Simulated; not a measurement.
## Computed properties of YPt3

```yaml
crystal:
  lattice:
    - [4.07610, 0.00000, 0.00000]
    - [0.00000, 4.07610, 0.00000]
    - [0.00000, 0.00000, 4.07610]
  atoms:
    - { symbol: Y, position: [0.00000, 0.00000, 0.00000] }
    - { symbol: Pt, position: [0.00000, 0.50000, 0.50000] }
    - { symbol: Pt, position: [0.50000, 0.00000, 0.50000] }
    - { symbol: Pt, position: [0.50000, 0.50000, 0.00000] }
```

Atom numbers follow the list: Y1, Pt2, Pt3, Pt4.

The geometry is COD entry 1538851, unchecked; take it as a test cell.

Spin polarisation is left out, and whether a magnetic state lies lower isn't shown here.

Spin–orbit coupling is left out, though it moves levels of the heavy atoms by tenths of an eV or more.

All numbers are computed: DFT, PBE, all-electron LAPW, scalar-relativistic; DFT, PBE, PAW with the program's default frozen-core files, scalar-relativistic.

For LAPW: a Γ-centred 8×8×8 k mesh, Fermi–Dirac smearing of 0.08 eV, basis error target 0.5 meV/atom, no spin polarisation. PAW takes a cutoff of 420 eV at this cell. The runs share mesh, smearing and spin set-up. Values come from LAPW unless marked.

```
Pressure at this cell                                                                                                  : 6.50 GPa
Band gap                                                                                                               : none: with an odd electron count and no spin polarisation the bands can't all be full, a metal in this set-up (spin order or a larger cell could open a gap)
Density of states at the Fermi level (0.2 eV bin)                                                                      : 2.93 states/eV per cell
Löwdin charges (with 0.37 e of the cell spilling out of the atomic basis, so their sizes and signs hang on that basis) : Y1 -0.14, Pt2 0.17 e
Bader charges (from the PAW run)                                                                                       : Y1 +1.70, Pt2 -0.57 e
Volume per atom                                                                                                        : 16.93 Å³
```

Run times: of two timed runs behind this (inputs of 4 atoms), the shorter took 27 s of wall time and the longer 2.5 min, on one thread (processor not recorded). The program was a development build.
